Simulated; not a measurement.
Here is a calculation.

The input input.yaml:

```yaml
crystal:
  lattice:
    - [0.0, 2.9785, 2.9785]
    - [2.9785, 0.0, 2.9785]
    - [2.9785, 2.9785, 0.0]
  atoms:
    - { symbol: Eu, position: [0.0, 0.0, 0.0], spin: 7.0 }
    - { symbol: S, position: [0.5, 0.5, 0.5] }
hamiltonian:
  xc: rpbe
  pseudopotentials: { kind: paw }
  dispersion: d3bj
magnetization:
  spin_polarized: true
kpoints:
  mp_grid: { grid: [8, 8, 8] }
scf:
  occupations: { method: fermi_dirac, width: 0.05 }
output:
  forces: true
  stress: true
  write_density: true
  write_potential: true
  elf: true
  volumetric_format: npy
relax:
  f_tol: 0.01
  max_steps: 40
  cell: { stress_tol: 0.05 }
```

Potentials or basis: built-in PAW.

Command:

```bash
$ dft run input.yaml --threads 2 --pin off --max-ram 5632MiB --backend cpu --events-out ev --progress --plain --runs-dir out
```

Q: Predict the relaxed cell.

A: a = 3.779 Å, b = 3.779 Å, c = 3.779 Å, α = 60.00°, β = 60.00°, γ = 60.00°.

Q: What does it give for the net moment?

A: 6.81 μB per cell.

Q: Estimate the site moments.

A: Eu +6.49; S -0.06 μB.

Q: Estimate the band gap on the k mesh.

A: None (metal or under the smearing width).

Final structure:
```
CELL_PARAMETERS angstrom
0.00000 2.67186 2.67186
2.67186 0.00000 2.67186
2.67186 2.67186 0.00000
ATOMIC_POSITIONS crystal
Eu 0.00000 0.00000 0.00000
S 0.50000 0.50000 0.50000
```

Caveat: the electronic state changed during the relaxation; spin-orbit coupling is left out, which moves the levels of the heavy elements; a cell with one magnetic atom can't hold antiferromagnetic order, which such compounds often take; without U or exact exchange the f levels are misplaced, which can close gaps and shift moments and volumes. The state reached can hang on the start; a lower one may exist.

The RPBE+D3(BJ) cell relaxation behind this (2 atoms in its input) took 19 s (wall time) on 2 threads of Arm Neoverse V1, with a peak memory of 0.37 GiB. The host was shared, and the program was a development build.
